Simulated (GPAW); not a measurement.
The system is Au.

```
CELL_PARAMETERS angstrom
0.00000 2.03500 2.03500
2.03500 0.00000 2.03500
2.03500 2.03500 0.00000
ATOMIC_POSITIONS crystal
Au 0.00000 0.00000 0.00000
```

```yaml
Program: GPAW 26.7.0
Task: relaxation of cell and atoms
Functional: RPBE
Dispersion: D4
Potentials_or_basis: the program's PAW data sets (release 1.2.1) made for this functional
Cutoff: 600 eV
Basis: pw
k_mesh: 11 × 11 × 11
Occupations: fermi-dirac, width 0.05 eV
Spin: no spin polarisation
```

At the start: pressure 5.6 GPa; volume 16.85 Å³/atom.

Problem. Where does the relaxation end?

Solution. Over 3 steps the energy falls by 9.5 meV/atom and the volume is 17.39 Å³/atom (+3.2 %); space group Fm-3m (No. 225, to 0.05 Å).

Step by step:
| step | energy change (eV) | largest force (eV/Å) | pressure (GPa) | volume (Å³) |
| --- | --- | --- | --- | --- |
| 1 | 0.0000 | 0.0000 | 5.59 | 16.85 |
| 2 | -0.0090 | 0.0000 | 1.04 | 17.28 |
| 3 | -0.0095 | 0.0000 | 0.06 | 17.39 |

Final structure:
```
Au
1.0
     0.00000    2.05625    2.05625
     2.05625    0.00000    2.05625
     2.05625    2.05625    0.00000
Au
1
Direct
  0.00000 0.00000 0.00000
```

Caveat: with this Au data set, volumes or pressures lay over 1.5 % or 2 GPa off other programs in two to four cells of ten; the real-space grid changes only in steps as the cell moves; pairwise dispersion overbinds metals, which lowers pressure and volume.

Run time: the RPBE+D4 cell relaxation behind this took 35 s of wall time on one thread of Arm Neoverse V1. The host was shared, so the time is rough.
